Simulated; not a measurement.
**Gradients and hyperfine constants around a point defect in AlP with Mn replacing Al**

Defect: Mn replacing Al, cell charge -1, 54 atoms; a supercell of AlP (zinc blende type, F-43m) built from a COD entry, with the ions relaxed around the defect (PBE).

```
CELL_PARAMETERS angstrom
0.00000 8.17650 8.17650
8.17650 0.00000 8.17650
8.17650 8.17650 0.00000
ATOMIC_POSITIONS crystal
Mn 0.99998 0.99998 0.00041
Al 0.00132 0.00132 0.33081
Al 0.00132 0.00132 0.66705
Al 0.00131 0.33063 0.00148
Al 0.00092 0.33303 0.33322
Al 0.00132 0.33052 0.66702
Al 0.00130 0.66682 0.00148
Al 0.00132 0.66676 0.33078
Al 0.00053 0.66650 0.66665
Al 0.33063 0.00131 0.00148
Al 0.33303 0.00092 0.33322
Al 0.33052 0.00132 0.66702
Al 0.33302 0.33302 0.00114
Al 0.33303 0.33303 0.33322
Al 0.33286 0.33286 0.66733
Al 0.33057 0.66680 0.00149
Al 0.33285 0.66715 0.33303
Al 0.33286 0.66714 0.66733
Al 0.66682 0.00130 0.00148
Al 0.66676 0.00132 0.33078
Al 0.66650 0.00053 0.66665
Al 0.66680 0.33057 0.00149
Al 0.66715 0.33285 0.33303
Al 0.66714 0.33286 0.66733
Al 0.66650 0.66650 0.00065
Al 0.66715 0.66715 0.33303
Al 0.66648 0.66648 0.66665
P 0.08369 0.08369 0.08388
P 0.08298 0.08298 0.41728
P 0.08358 0.08358 0.74948
P 0.08296 0.41706 0.08317
P 0.08299 0.41699 0.41724
P 0.08279 0.41642 0.75056
P 0.08363 0.74907 0.08384
P 0.08280 0.75040 0.41658
P 0.08279 0.75040 0.75056
P 0.41706 0.08296 0.08317
P 0.41699 0.08299 0.41724
P 0.41642 0.08279 0.75056
P 0.41703 0.41703 0.08318
P 0.41663 0.41663 0.41680
P 0.41661 0.41661 0.75035
P 0.41643 0.75039 0.08295
P 0.41662 0.75014 0.41679
P 0.41641 0.75040 0.75057
P 0.74907 0.08363 0.08384
P 0.75040 0.08280 0.41658
P 0.75040 0.08279 0.75056
P 0.75039 0.41643 0.08295
P 0.75014 0.41662 0.41679
P 0.75040 0.41641 0.75057
P 0.75039 0.75039 0.08295
P 0.75040 0.75040 0.41658
P 0.75000 0.75000 0.75014
```

Atoms are numbered from 1 in the order listed; like atoms form one site, named after its first atom.

The defect sits at fractional position (0.0000, 0.0000, 0.0004).

The numbers come from a DFT calculation (PBE, plane waves and PAW, scalar-relativistic, collinear spin, 420 eV cutoff, Γ-centred 2×2×2 k-points, Fermi–Dirac smearing 0.01 eV, cell charge -1). Start moments as typed (μB): 5 on each Mn, none on the rest.

Conventions: |V_zz| ≥ |V_yy| ≥ |V_xx|, η = (V_xx − V_yy)/V_zz, C_Q = eQV_zz/h.

Moments used: Q(55Mn) = 330.0 mb; Q(27Al) = 146.6 mb. A dash for C_Q marks nuclei without such a moment.

A_iso = (2μ₀/3) g_e μB g_N μN ρ_s(0)/(2S h), the Fermi-contact part, from the all-electron spin density at the nucleus; none is given for heavy atoms that carry spin.

**Question.** What gradients do the nuclei at and around the defect feel?

**Answer.** The cell carries 5 unpaired electrons (S = 5/2).

```
site  atoms alike  distance (Å)  to the next image (Å)  V_zz (10²¹ V/m²)     η  C_Q (MHz)  m (μB)   A_iso (MHz)
  Mn            1          0.00                  11.56             0.026  0.72      0.209    3.70  -65.6 (55Mn)
 P28            1          2.37                   9.73             -2.81  0.00          –    0.02    -4.9 (31P)
 P34            2          2.37                   9.72             -2.80  0.00          –    0.02    -4.8 (31P)
 P30            1          2.37                   9.72             -2.80  0.00          –    0.02    -4.7 (31P)
 Al2            5          3.84                   7.73             -0.62  0.41      -2.18    0.01    6.6 (27Al)
 Al3            5          3.84                   7.72             -0.62  0.41      -2.19    0.01    6.6 (27Al)
 Al7            2          3.84                   7.72             -0.61  0.41      -2.18    0.01    6.6 (27Al)
 P35            2          4.51                   8.07              0.17  0.48          –    0.00    -0.1 (31P)
 P53            1          4.51                   8.07              0.17  0.49          –    0.00    -0.1 (31P)
 P43            2          4.51                   8.06              0.17  0.49          –    0.00    -0.1 (31P)
 P33            2          4.52                   8.06              0.17  0.50          –    0.00    -0.1 (31P)
 P52            1          4.52                   8.06              0.18  0.51          –    0.00    -0.1 (31P)
Al25            1          6.68                   6.68              0.11  0.01      0.389    0.00    0.0 (27Al)
 P41            4          7.08                   7.08            -0.022  0.03          –    0.00     0.3 (31P)
```

The nearest sites are listed, then the nearest (where missing) and the farthest of each element: 14 of 27 sites, with |V_zz| up to 0.51 on the others.

In the pure host every site is cubic and has no gradient, so all of these come from the defect and its images; values under about 0.05 can also be noise of the relaxation.

The impurity has 4 P at 2.37 Å.

The defect repeats with the cell of 54 atoms, so it feels its images. Al25 and P41 lie about as near to a second image as to the first, so V_zz and η there (zeros too) aren't those beside a lone defect. The centre was started off its lattice site, so that it could distort. A uniform background compensates the cell's charge. With a gap of 0.7 eV on this mesh, small gradients can still move by 0.1 × 10²¹ V/m² or more as the k-mesh gets denser. Semilocal functionals spread defect spins too far and underestimate core polarisation. Measured constants also hold orbital terms, which on transition-metal ions can be as large as the contact part and opposite in sign. On Mn A_iso is a small difference of large parts, and can be wrong severalfold and even in sign.

The relaxation (4 steps) took 3.4 min of wall time (13 min of CPU time) and 5.1 GiB at its peak, on 4 threads of Arm Neoverse V2 (aarch64; 8 cores open to the job, memory cap 10.0 GiB, no GPU), a shared host with a load of 0.2 a core.
